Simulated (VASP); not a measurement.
# ZrSiS (P4/nmm) in VASP: notebook

The runs below take ZrSiS through single point, relaxation of cell and atoms, with PBE+D3(BJ).

All numbers are computed with VASP 6.6.1; they aren't measurements. Logs are shortened: lines on timing, memory, paths and dates and some standing lists are left out, and cuts for length are marked.

**1. The crystal as given**

Symmetry: P4/nmm, No. 129, tetragonal system. Conventional cell: a = 3.519 Å, b = 3.519 Å, c = 8.014 Å, α = 90.00°, β = 90.00°, γ = 90.00°. Zr (site symmetry 4mm) is surrounded by 5 S at 2.64 to 2.81 Å and 4 Si at 2.79 Å. Around Si (site symmetry -4m2) lie 4 Si at 2.49 Å and 4 Zr at 2.79 Å. Around S (site symmetry 4mm) lie 5 Zr at 2.64 to 2.81 Å.

The cell is a database's computed one.

**2. Single point, PBE+D3(BJ)**

File INCAR:

```
SYSTEM = ZrSiS
PREC     = Accurate       ! precision mode
ENCUT    = 520            ! plane-wave cutoff, eV
EDIFF    = 1E-6           ! SCF threshold, eV
ISMEAR   = 0              ! smearing method
SIGMA    = 0.1            ! smearing width, eV
LREAL    = .FALSE.        ! projectors in reciprocal space
LASPH    = .TRUE.         ! aspherical terms in the spheres
NELM     = 100            ! most SCF steps
ALGO     = Normal         ! electronic algorithm
ISIF     = 2              ! what is computed and relaxed
LWAVE    = .FALSE.        ! write WAVECAR
LCHARG   = .FALSE.        ! write CHGCAR
GGA      = PE             ! functional
IVDW     = 12             ! dispersion correction
NBANDS   = 31             ! bands
```

File KPOINTS:

```
regular mesh
0
G
  6 6 2
  0 0 0
```

File POSCAR:

```
ZrSiS
1.0
    3.5193239896      0.0000000000      0.0000000000
    0.0000000000      3.5193239896      0.0000000000
    0.0000000000      0.0000000000      8.0138818627
Zr Si S
2 2 2
Direct
    0.0000000000      0.5000000000      0.7295525257
    0.5000000000      0.0000000000      0.2704474743
    0.0000000000      0.0000000000      0.0000000000
    0.5000000000      0.5000000000      0.0000000000
    0.5000000000      0.0000000000      0.6209797755
    0.0000000000      0.5000000000      0.3790202245
```

Potentials or basis: VASP PAW PBE potentials, release 64 (Zr_sv, Si, S).

The run is started by

```
$ cat potpaw_PBE.64/Zr_sv/POTCAR potpaw_PBE.64/Si/POTCAR potpaw_PBE.64/S/POTCAR > POTCAR
$ mpirun -np 1 vasp_std > vasp.out
```

OUTCAR:

```text
SYSTEM = ZrSiS
   PREC = Accurate
   ENCUT = 520
   EDIFF = 1E-6
   ISMEAR = 0
   LREAL = .FALSE.
   LASPH = .TRUE.
   NELM = 100
   ISIF = 2
   GGA = PE
   IVDW = 12
 IVDW          = 12

 ion  position               nearest neighbor table
   1  0.000  0.500  0.730-   5 2.64   5 2.64   5 2.64   5 2.64   4 2.79   4 2.79   3 2.79   3 2.79
                             6 2.81
   2  0.500  0.000  0.270-   6 2.64   6 2.64   6 2.64   6 2.64   4 2.79   3 2.79   3 2.79   4 2.79
                             5 2.81
   3  0.000  0.000  0.000-   4 2.49   4 2.49   4 2.49   4 2.49   2 2.79   2 2.79   1 2.79   1 2.79

   4  0.500  0.500  0.000-   3 2.49   3 2.49   3 2.49   3 2.49   2 2.79   1 2.79   1 2.79   2 2.79

   5  0.500  0.000  0.621-   1 2.64   1 2.64   1 2.64   1 2.64   2 2.81
   6  0.000  0.500  0.379-   2 2.64   2 2.64   2 2.64   2 2.64   1 2.81

  LATTYP: Found a simple tetragonal cell.
 ALAT       =     3.5193239896
 C/A-ratio  =     2.2771082987

  Lattice vectors:

 A1 = (   3.5193239896,   0.0000000000,   0.0000000000)
 A2 = (   0.0000000000,   3.5193239896,   0.0000000000)
 A3 = (   0.0000000000,   0.0000000000,   8.0138818627)

Analysis of symmetry for initial positions (statically):
=====================================================================
 Subroutine PRICEL returns:
 Original cell was already a primitive cell.

 Routine SETGRP: Setting up the symmetry group for a
 simple tetragonal supercell.

 Subroutine GETGRP returns: Found 16 space group operations
 (whereof  8 operations were pure point group operations)
 out of a pool of 16 trial point group operations.

The static configuration has the point symmetry D_2d.
 The point group associated with its full space group is D_4h.

Analysis of symmetry for dynamics (positions and initial velocities):
=====================================================================
 Subroutine PRICEL returns:
 Original cell was already a primitive cell.

 Routine SETGRP: Setting up the symmetry group for a
 simple tetragonal supercell.

 Subroutine GETGRP returns: Found 16 space group operations
 (whereof  8 operations were pure point group operations)
 out of a pool of 16 trial point group operations.

The dynamic configuration has the point symmetry D_2d.
 The point group associated with its full space group is D_4h.

 Subroutine INISYM returns: Found 16 space group operations
 (whereof  8 operations are pure point group operations),
 and found     1 'primitive' translations

----------------------------------------------------------------------------------------

                                     Primitive cell

  volume of cell :      99.2571

  direct lattice vectors                    reciprocal lattice vectors
     3.519323990  0.000000000  0.000000000     0.284145479  0.000000000  0.000000000
     0.000000000  3.519323990  0.000000000     0.000000000  0.284145479  0.000000000
     0.000000000  0.000000000  8.013881863     0.000000000  0.000000000  0.124783472

  length of vectors
     3.519323990  3.519323990  8.013881863     0.284145479  0.284145479  0.124783472

  position of ions in fractional coordinates (direct lattice)
     0.000000000  0.500000000  0.729552526
     0.500000000  0.000000000  0.270447474
     0.000000000  0.000000000  0.000000000
     0.500000000  0.500000000  0.000000000
     0.500000000  0.000000000  0.620979775
     0.000000000  0.500000000  0.379020225

  ion indices of the primitive-cell ions
   primitive index   ion index
                 1           1
                 2           2
                 3           3
                 4           4
                 5           5
                 6           6

----------------------------------------------------------------------------------------

 KPOINTS: regular mesh

Automatic generation of k-mesh.
 Grid dimensions read from file:
 generate k-points for:    6    6    2

 Generating k-lattice:

  Cartesian coordinates                     Fractional coordinates (reciprocal lattice)
     0.047357580  0.000000000  0.000000000     0.166666667  0.000000000  0.000000000
     0.000000000  0.047357580  0.000000000     0.000000000  0.166666667  0.000000000
     0.000000000  0.000000000  0.062391736     0.000000000  0.000000000  0.500000000

  Length of vectors
     0.047357580  0.047357580  0.062391736

  Shift w.r.t. Gamma in fractional coordinates (k-lattice)
     0.000000000  0.000000000  0.000000000

 Subroutine IBZKPT returns following result:
 ===========================================

 Found     20 irreducible k-points:

 Following reciprocal coordinates:
            Coordinates               Weight
  0.000000  0.000000  0.000000      1.000000
  0.166667  0.000000  0.000000      4.000000
  0.333333  0.000000  0.000000      4.000000
  0.500000  0.000000  0.000000      2.000000
  0.166667  0.166667  0.000000      4.000000
  0.333333  0.166667  0.000000      8.000000
[... 12 lines left out ...]
  0.500000  0.333333  0.500000      4.000000
  0.500000  0.500000  0.500000      1.000000
   k-points           NKPTS =     20   k-points in BZ     NKDIM =     20   number of bands    NBANDS=     31
   number of dos      NEDOS =    301   number of ions     NIONS =      6
   total plane-waves  NPLWV =  47040
   dimension x,y,z NGX =    28 NGY =   28 NGZ =   60
   dimension x,y,z NGXF=    56 NGYF=   56 NGZF=  120
   ions per type =               2   2   2
   NGX,Y,Z   is equivalent  to a cutoff of  13.23, 13.23, 12.45 a.u.
   NGXF,Y,Z  is equivalent  to a cutoff of  26.45, 26.45, 24.89 a.u.
 SYSTEM =  ZrSiS
   PREC   = accura    normal or accurate (medium, high low for compatibility)
   ISTART =      0    job   : 0-new  1-cont  2-samecut
   ICHARG =      2    charge: 1-file 2-atom 10-const
   ISPIN  =      1    spin polarized calculation?
   LNONCOLLINEAR =      F non collinear calculations
   LSORBIT =      F    spin-orbit coupling
   LASPH  =      T    aspherical Exc in radial PAW
   ENCUT  =  520.0 eV  38.22 Ry    6.18 a.u.   6.54  6.54 14.90*2*pi/ulx,y,z
   NELM   =    100;   NELMIN=  2; NELMDL= -5     # of ELM steps
   EDIFF  = 0.1E-05   stopping-criterion for ELM
   LREAL  =      F    real-space projection
   EDIFFG = 0.1E-04   stopping-criterion for IOM
   NSW    =      0    number of steps for IOM
   IBRION =     -1    ionic relax: 0-MD 1-quasi-New 2-CG
   NFREE  =      0    steps in history (QN), initial steepest desc. (CG)
   ISIF   =      2    stress and relaxation
   ISYM   =      2    0-nonsym 1-usesym 2-fastsym
   POTIM  = 0.5000    time-step for ionic-motion
   TEBEG  =    0.0;   TEEND  =   0.0 temperature during run
   PSTRESS=    0.0 pullay stress
   NELECT =      44.0000    total number of electrons
   NUPDOWN=      -1.0000    fix difference up-down
   EMIN   =  10.00;   EMAX   =-10.00  energy-range for DOS
   EFERMI =   0.00;   METHOD = LEGACY
   ISMEAR =     0;   SIGMA  =   0.10  broadening in eV -4-tet -1-fermi 0-gaus
   EFERMI_NEDOS =   21; number of points for ismear=-14 and -15
   IALGO  =     38    algorithm
   IMIX   =      4    mixing-type and parameters
     AMIX     =   0.40;   BMIX     =  1.00
     AMIX_MAG =   1.60;   BMIX_MAG =  1.00
  volume/ion in A,a.u.               =      16.54       111.64
  Fermi-wavevector in a.u.,A,eV,Ry     =   1.248261  2.358870 21.199978  1.558154
  Thomas-Fermi vector in A             =   2.382355
   LORBIT       =      0    0 simple, 1 ext, 2 COOP (PROOUT), +10 PAW based schemes
   GGA     = PE    functional components
   LHFCALC =     F    Hartree Fock is set to
   AEXX    =    0.0000 exact exchange contribution
   IVDW    =    12    specifies the selected vdW correction
   LEPSILON=     F    determine dielectric tensor
   LRPA    =     F    only Hartree local field effects (RPA)
 non-spin polarized calculation
 Gauss-broadening in eV      SIGMA  =   0.10
  energy-cutoff  :      520.00
  volume of cell :       99.26
 maximum number of plane-waves:      2701
 NGX is ok and might be reduce to    28
   NGX = 13   NGY = 13   NGZ = 29

 number of electron      44.0000001 magnetization

 Free energy of the ion-electron system (eV)
  ---------------------------------------------------
  ext. energy  EPLUGINS =         0.00000000
  ---------------------------------------------------
  free energy    TOTEN  =       -43.43497500 eV

  energy without entropy =      -43.42958972  energy(sigma->0) =      -43.43228236

 E-fermi :  10.1347     XC(G=0): -11.3562

 val. band max:       10.0521864798   @ k =   0.1667   0.1667   0.5000
 cond. band min:      10.1881186426   @ k =   0.3333   0.0000   0.5000
 fundamental gap:      0.1359321628
 Fermi energy:        10.1347345867

 k-point     1 :       0.0000    0.0000    0.0000
  band No.  band energies     occupation
      1     -39.2764      2.00000
      2     -39.2745      2.00000
      3     -17.4245      2.00000
      4     -17.3577      2.00000
      5     -17.2653      2.00000
      6     -17.2653      2.00000
[... 23 lines left out ...]
     30      14.2117      0.00000
     31      14.2363      0.00000

 k-point     2 :       0.1667    0.0000    0.0000
  band No.  band energies     occupation
      1     -39.2721      2.00000
      2     -39.2705      2.00000
      3     -17.4123      2.00000
      4     -17.3527      2.00000
      5     -17.3366      2.00000
      6     -17.3295      2.00000
[... 23 lines left out ...]
     30      13.6965      0.00000
     31      14.3787      0.00000

 k-point     3 :       0.3333    0.0000    0.0000
  band No.  band energies     occupation
      1     -39.2634      2.00000
      2     -39.2624      2.00000
      3     -17.4760      2.00000
      4     -17.4758      2.00000
      5     -17.3761      2.00000
      6     -17.3455      2.00000
[... 23 lines left out ...]
     30      13.7522      0.00000
     31      14.0977      0.00000

 k-point     4 :       0.5000    0.0000    0.0000
  band No.  band energies     occupation
      1     -39.2587      2.00000
      2     -39.2587      2.00000
      3     -17.5437      2.00000
      4     -17.5437      2.00000
      5     -17.3519      2.00000
      6     -17.3519      2.00000
[... 23 lines left out ...]
     30      13.3784      0.00000
     31      13.9840      0.00000

 k-point     5 :       0.1667    0.1667    0.0000
  band No.  band energies     occupation
      1     -39.2679      2.00000
      2     -39.2664      2.00000
      3     -17.4006      2.00000
      4     -17.3474      2.00000
      5     -17.3320      2.00000
      6     -17.3279      2.00000
[... 23 lines left out ...]
     30      13.4202      0.00000
     31      14.2814      0.00000
[... 406 lines left out ...]
     30      13.9990      0.00000
     31      14.8590      0.00000

 k-point    18 :       0.3333    0.3333    0.5000
  band No.  band energies     occupation
      1     -39.2509      2.00000
      2     -39.2506      2.00000
      3     -17.4448      2.00000
      4     -17.4386      2.00000
      5     -17.4292      2.00000
      6     -17.4232      2.00000
[... 23 lines left out ...]
     30      14.5344      0.00000
     31      14.7787      0.00000

 k-point    19 :       0.5000    0.3333    0.5000
  band No.  band energies     occupation
      1     -39.2467      2.00000
      2     -39.2467      2.00000
      3     -17.4966      2.00000
      4     -17.4966      2.00000
      5     -17.4193      2.00000
      6     -17.4193      2.00000
[... 23 lines left out ...]
     30      14.8566      0.00000
     31      14.9549      0.00000

 k-point    20 :       0.5000    0.5000    0.5000
  band No.  band energies     occupation
      1     -39.2427      2.00000
      2     -39.2427      2.00000
      3     -17.4834      2.00000
      4     -17.4834      2.00000
      5     -17.4769      2.00000
      6     -17.4769      2.00000
[... 23 lines left out ...]
     30      14.1464      0.00000
     31      15.1416      0.00000

------------------------ aborting loop because EDIFF is reached ----------------------------------------

 Edisp (eV)   -2.93234

 E8    (eV) :    -1.2942

  FORCE on cell =-STRESS in cart. coord.  units (eV):
  Direction    XX          YY          ZZ          XY          YZ          ZX
  --------------------------------------------------------------------------------------
  -------------------------------------------------------------------------------------
  Total      -0.01674    -0.01674     0.10236     0.00000     0.00000     0.00000
  in kB      -0.27022    -0.27022     1.65219     0.00000     0.00000     0.00000
  external pressure =        0.37 kB  Pullay stress =        0.00 kB

 VOLUME and BASIS-vectors are now :
 -----------------------------------------------------------------------------
  energy-cutoff  :      520.00
  volume of cell :       99.26
      direct lattice vectors                 reciprocal lattice vectors
     3.519323990  0.000000000  0.000000000     0.284145479  0.000000000  0.000000000
     0.000000000  3.519323990  0.000000000     0.000000000  0.284145479  0.000000000
     0.000000000  0.000000000  8.013881863     0.000000000  0.000000000  0.124783472

 POSITION                                       TOTAL-FORCE (eV/Angst)
 -----------------------------------------------------------------------------------
      0.00000      1.75966      5.84655        -0.000000      0.000000      0.009864
      1.75966      0.00000      2.16733        -0.000000      0.000000     -0.009864
      0.00000      0.00000      0.00000        -0.000000      0.000000      0.000000
      1.75966      1.75966      0.00000         0.000000     -0.000000      0.000000
      1.75966      0.00000      4.97646         0.000000      0.000000     -0.022423
      0.00000      1.75966      3.03742        -0.000000      0.000000      0.022423
 -----------------------------------------------------------------------------------
    total drift:                               -0.000000      0.000000      0.000000

  FREE ENERGIE OF THE ION-ELECTRON SYSTEM (eV)
  ---------------------------------------------------
  free  energy   TOTEN  =       -46.3673177384 eV

  energy  without entropy=      -46.3619324566  energy(sigma->0) =      -46.36462510
```

Wall time 39 s (1 thread of Intel Xeon Platinum 8488C (Sapphire Rapids), shared host); peak memory 0.23 GiB.

What came out:

```
Free energy                : -46.3673 eV
Pressure                   : 0.0 GPa
Largest force              : 0.022 eV/Å
Band gap on the k mesh     : none (metal or under the smearing width)
Dispersion energy per atom : -0.489 eV
```

Forces in eV/Å, atoms in the order of the input:
```
Zr   0.000  0.000  0.010
Zr   0.000  0.000 -0.010
Si   0.000  0.000  0.000
Si   0.000  0.000  0.000
S    0.000  0.000 -0.022
S    0.000  0.000  0.022
```

Caveat: the k mesh is coarse (spacing up to 0.39 Å⁻¹), so the values aren't converged; pairwise dispersion overbinds metals, which lowers pressure and volume.

**3. Relaxation of cell and atoms, PBE+D3(BJ)**

This run uses another cell than the first one, of 17.09 Å³/atom, 1.033 times its volume.

File INCAR:

```
SYSTEM = ZrSiS
PREC = Accurate
ENCUT = 600
EDIFF = 1E-7
ISMEAR = 0
SIGMA = 0.1
LREAL = .False.
LASPH = .True.
NELM = 100
ALGO = Fast
ISIF = 3
LWAVE = .False.
LCHARG = .False.
GGA = PE
IVDW = 12
IBRION = 2
NSW = 90
EDIFFG = -0.04
```

File KPOINTS:

```
Automatic mesh
0
Gamma
  6 6 2
  0 0 0
```

File POSCAR:

```
ZrSiS
1.0
    3.5542511900      0.0000000000      0.0000000000
    0.0000000000      3.5542511900      0.0000000000
    0.0000000000      0.0000000000      8.1175890000
Zr Si S
2 2 2
Direct
    0.0000000000      0.5000000000      0.7308295400
    0.5000000000      0.0000000000      0.2691704900
    0.0000000000      0.0000000000      0.0000000000
    0.5000000000      0.5000000000      0.0000000000
    0.5000000000      0.0000000000      0.6225408300
    0.0000000000      0.5000000000      0.3774591700
```

Potentials or basis: VASP PAW PBE potentials, release 64 (Zr_sv, Si, S).

The run is started by

```
$ cat potpaw_PBE.64/Zr_sv/POTCAR potpaw_PBE.64/Si/POTCAR potpaw_PBE.64/S/POTCAR > POTCAR
$ mpirun -np 1 vasp_std > vasp.out
```

Wall time 7.7 min (1 thread of Intel Xeon Platinum 8488C (Sapphire Rapids), shared host); peak memory 0.27 GiB.

The run converged. Its results:

```
Free energy                            : -46.3687 eV
Relaxed volume                         : 16.57 Å³/atom
Relaxed cell                           : a = 3.521 Å, b = 3.521 Å, c = 8.019 Å, α = 90.00°, β = 90.00°, γ = 90.00°
Space group after relaxing (to 0.05 Å) : P4/nmm (No. 129)
Energy gained by relaxing              : 7.2 meV/atom
Ionic steps                            : 7
Pressure after relaxing                : -0.1 GPa
Largest force after relaxing           : 0.013 eV/Å
Band gap on the k mesh                 : none (metal or under the smearing width)
Dispersion energy per atom             : -0.488 eV
```

Forces in eV/Å, atoms in the order of the input:
```
Zr   0.000  0.000 -0.005
Zr   0.000  0.000  0.005
Si   0.000  0.000  0.000
Si   0.000  0.000  0.000
S    0.000  0.000  0.013
S    0.000  0.000 -0.013
```

Stress tensor (GPa, compression positive):
```
-0.22  0.00  0.00
 0.00 -0.22  0.00
 0.00  0.00  0.02
```

The path:
```tsv
step	energy change (eV)	largest force (eV/Å)	pressure (GPa)	volume (Å³)
1	0.0000	0.0381	-4.11	102.55
2	0.0093	0.1947	5.12	96.17
3	-0.0411	0.1010	-0.01	99.45
4	-0.0411	0.1022	0.07	99.39
5	-0.0425	0.0758	0.08	99.34
6	-0.0432	0.0417	0.09	99.25
7	-0.0434	0.0129	-0.14	99.40
```

Final structure:
```
CELL_PARAMETERS angstrom
3.52072 0.00000 0.00000
0.00000 3.52072 0.00000
0.00000 0.00000 8.01902
ATOMIC_POSITIONS crystal
Zr 0.00000 0.50000 0.72963
Zr 0.50000 0.00000 0.27037
Si 0.00000 0.00000 0.00000
Si 0.50000 0.50000 0.00000
S 0.50000 0.00000 0.62056
S 0.00000 0.50000 0.37944
```

Levels at points of the mesh, in eV from the Fermi level:
```csv
k point,band 20,band 21,band 22,band 23,band 24,band 25
"(0.00, 0.00, 0.00)",-2.16,-2.16,-1.24,0.18,0.86,1.28
"(0.50, 0.00, 0.00)",-1.95,-0.65,-0.65,0.71,0.71,2.29
"(0.50, 0.50, 0.00)",-3.86,-2.24,-2.24,2.95,2.95,3.04
"(0.00, 0.00, 0.50)",-2.59,-2.09,-2.09,1.21,1.32,1.38
"(0.50, 0.00, 0.50)",-2.07,-0.41,-0.41,0.78,0.78,1.80
"(0.50, 0.50, 0.50)",-3.76,-2.22,-2.22,1.21,1.21,3.08
```

Caveat: the k mesh is coarse (spacing up to 0.39 Å⁻¹), so the values aren't converged; pairwise dispersion overbinds metals, which lowers pressure and volume.
